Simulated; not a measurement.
AlCu: equation of state with PBE

Crystal: AlCu.

```
Cu Al
1.0
     4.05572    0.00000    0.00000
     2.01030    5.98666    0.00000
     2.02130    2.08932    5.61687
Cu Al
5 5
Direct
  0.10905 0.22745 0.55437
  0.89095 0.77255 0.44563
  0.26030 0.75849 0.72417
  0.73970 0.24151 0.27583
  0.00000 0.00000 0.00000
  0.37683 0.00623 0.23941
  0.62317 0.99377 0.76059
  0.15485 0.53952 0.15042
  0.84515 0.46048 0.84958
  0.50000 0.50000 0.50000
```

The cell comes from a database or a generator and needn't be the stable form of this composition.

| Property | Result |
| --- | --- |
| Program | unnamed code |
| Task | equation of state |
| Functional | PBE |
| Potentials or basis | built-in PAW |
| Cutoff | 420 eV |
| Density cutoff | 1680 eV |
| k mesh | 7 × 5 × 5 |
| Occupations | fermi-dirac, width 0.05 eV |
| Spin | no spin polarisation |

- Equilibrium volume: 14.10 Å³/atom
- Bulk modulus at fixed shape and positions: 115 GPa
- Pressure derivative of the bulk modulus: 4.6

Energy against volume, from the lowest point:
```csv
volume (Å³/atom),energy (meV/atom)
12.820,49.59
13.092,29.48
13.365,15.02
13.638,5.62
13.911,0.77
14.183,0.00
14.456,2.88
```

All runs of the series together: 120 s on 4 threads of Arm Neoverse V1, on a shared host.

Caveat: the cell was scaled at fixed shape and fractional positions, which overstates the stiffness of a crystal with free parameters, most of all of layers and chains.
